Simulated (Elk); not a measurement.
# LuHg: how far the settings move the result

How much does the result for LuHg hang on the settings? Changed: nrmtscf 1. Methods of the runs shown: Elk.

Method: DFT, PBEsol, all-electron APW+lo, Dirac cores, scalar-relativistic bands, in Elk 11.2.3 with local patches.

## (1) The system as given

It takes space group Pm-3m (No. 221, cubic). The conventional cell has a = 3.607 Å, b = 3.607 Å, c = 3.607 Å, α = 90.00°, β = 90.00°, γ = 90.00°. Lu (site symmetry m-3m) is surrounded by 8 Hg at 3.12 Å. Hg (site symmetry m-3m) has 8 Lu at 3.12 Å as nearest neighbours.

As a file:

```
CELL_PARAMETERS angstrom
0.00000 3.60700 3.60700
3.60700 0.00000 3.60700
3.60700 3.60700 0.00000
ATOMIC_POSITIONS crystal
Lu 0.25000 0.25000 0.25000
Lu 0.75000 0.75000 0.75000
Hg 0.00000 0.00000 0.00000
Hg 0.50000 0.50000 0.50000
```

Elk's input and logs are in atomic units (hartree, bohr).

Atoms are numbered in the order of the input: Lu1, Lu2, Hg3, Hg4.

## (2) The reference run

elk.in

```
tasks
  0

xctype
  22

rgkmax
  7.0

gmaxvr
  12.0

lmaxapw
  8

lmaxo
  6

lmaxi
  3

nrmtscf
  1.5

nempty
  5

epspot
  1e-06

epsengy
  1e-05

maxscl
  120

lradstp
  4

swidth
  0.003

sppath
  './'

avec
  0.00000000000 6.81624213153 6.81624213153
  6.81624213153 0.00000000000 6.81624213153
  6.81624213153 6.81624213153 0.00000000000

atoms
  2
  'Lu.in'
  2
  0.250000000000 0.250000000000 0.250000000000   0.000 0.000 0.000
  0.750000000000 0.750000000000 0.750000000000   0.000 0.000 0.000
  'Hg.in'
  2
  0.000000000000 0.000000000000 0.000000000000   0.000 0.000 0.000
  0.500000000000 0.500000000000 0.500000000000   0.000 0.000 0.000

ngridk
  6 6 6
```

The species files are Elk's own, with the muffin-tin radius (rmt) typed in their fifth line:

```
Lu.in: 0.237356E-06    2.8000    57.8887    700    : rminsp, rmt, rmaxsp, nrmt
Hg.in: 0.223607E-06    2.8000    36.5968    700    : rminsp, rmt, rmaxsp, nrmt
```

The run is started by

```bash
$ OMP_NUM_THREADS=1 elk
```

## (3) With nrmtscf 1

Changes to elk.in since step 2:

```diff
@@ -22,3 +22,3 @@
 nrmtscf
-  1.5
+  1
```

Species files: radii unchanged.

(Steps that only read results are left out.)

Q: Predict the outcome of this session. Wanted: change of total energy; largest change of a sphere charge; gap.

As calculated:

| quantity | value |
| --- | --- |
| change of total energy | +0.1 meV/atom |
| largest change of a sphere charge | under 0.001 e |
| gap | none → none |

**Reading.** The total energy moves by +0.1 meV/atom. Sphere charges move by at most 0.001 e.

Run times: of two timed runs behind this (inputs of 4 atoms), the shorter needed 18 s of wall time and the longer 22 s, on one thread of Arm Neoverse V2. The hosts were shared with other jobs, which can slow a run.
